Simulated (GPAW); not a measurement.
The system is PdAu3.

```
CELL_PARAMETERS angstrom
4.07108 0.00000 0.00000
0.00000 4.07108 0.00000
0.00000 0.00000 4.07108
ATOMIC_POSITIONS crystal
Au 0.50000 0.50000 0.00000
Au 0.50000 0.00000 0.50000
Au 0.00000 0.50000 0.50000
Pd 0.00000 0.00000 0.00000
```

The cell comes from a database or a generator and needn't be the stable form of this composition.

| Quantity | Value |
| --- | --- |
| Program | GPAW 26.7.0 |
| Task | single point |
| Functional | PBEsol |
| Potentials or basis | PAW data sets generated in the run's folder for this functional |
| Cutoff | 600 eV |
| Basis | pw |
| k mesh | 7 × 7 × 7 |
| Occupations | fermi-dirac, width 0.05 eV |
| Spin | no spin polarisation |

On this cell: pressure -2.9 GPa; largest force zero by symmetry; band gap on the k mesh none (metal or under the smearing width).

The same run follows on a disturbed copy (atoms moved at random, drawn with an rms of 0.05 Å):

```xyz
4
Lattice="4.0711 0.0000 0.0000 0.0000 4.0711 0.0000 0.0000 0.0000 4.0711" Properties=species:S:1:pos:R:3 pbc="T T T"
Au    2.0092    1.9735   -0.0622
Au    2.0118   -0.0348    2.0228
Au   -0.0020    2.0179    2.0413
Pd    0.0069    0.0112    0.0083
```

Task: What changes?

Result: The energy (extrapolated to zero smearing) moves by +8.1 meV/atom; pressure -2.6 GPa; largest force 0.631 eV/Å; band gap on the k mesh none (metal or under the smearing width).

Forces on the atoms (eV/Å):
```
Au   0.236  0.345  0.473
Au   0.213 -0.086 -0.168
Au  -0.219  0.077 -0.279
Pd  -0.230 -0.336 -0.026
```

Stress tensor (GPa, compression positive):
```
-2.44  0.15  0.13
 0.15 -2.61  0.01
 0.13  0.01 -2.62
```

Caveats: with these Cu and Au data sets, volumes or pressures lay over 1.5 % or 2 GPa off other programs in two to four cells of ten.

Run times: of two timed runs behind this (PBEsol single point; inputs of 4 atoms), the shorter took 51 s of wall time and the longer 6 min, on one thread of Arm Neoverse V1. The hosts were shared, so the times are rough.
